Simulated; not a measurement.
# Magnetic states of GdIn

```
CELL_PARAMETERS angstrom
3.79966 0.00000 0.00000
0.00000 3.79966 0.00000
0.00000 0.00000 3.79966
ATOMIC_POSITIONS crystal
Gd 0.00000 0.00000 0.00000
In 0.50000 0.50000 0.50000
```

Atom numbers follow the list: Gd1, In2.

The cell is the one relaxed in the Materials Project (mp-21005), not relaxed further here; entries there can be hypothetical.

Where the f shell is localised, expect the real compound to differ from this run without U.

The magnetic state is the one reached from the start moments; no search over orders was made, so it needn't be the ground state.

The calculation used DFT, PBEsol, all-electron LAPW, scalar-relativistic.

The runs use a Γ-centred 9×9×9 k mesh, Fermi–Dirac smearing of 0.05 eV, basis error target 1 meV/atom. PBEsol unless a row says otherwise.

Energies are extrapolated to zero smearing; site moments are those inside atomic spheres.

| run | E − E(first) (meV/atom) | spin moment Gd1 (μB) | cell spin moment (μB) | gap (eV) | P (GPa) |
| --- | --- | --- | --- | --- | --- |
| ferromagnetic start | 0 | ? | 7.20 | none | -2.4 |
| no spin polarisation | ? | 0 | 0 | none | ? |
| spin-orbit coupling on | – | – | 7.15 | none | -2.4 |

Question: Give the missing entry: row "no spin polarisation", column "P (GPa)".

Answer: -1.9.

Question: Give the missing entry: row "ferromagnetic start", column "spin moment Gd1 (μB)".

Answer: 7.13.

Question: Fill in "E − E(first) (meV/atom)" for the row "no spin polarisation".

Answer: 3713.

Time and hardware: 3 timed runs behind this (inputs of 2 atoms) took 10 s to 3 min of wall time each, on one thread (processor not recorded). The program was a development build.
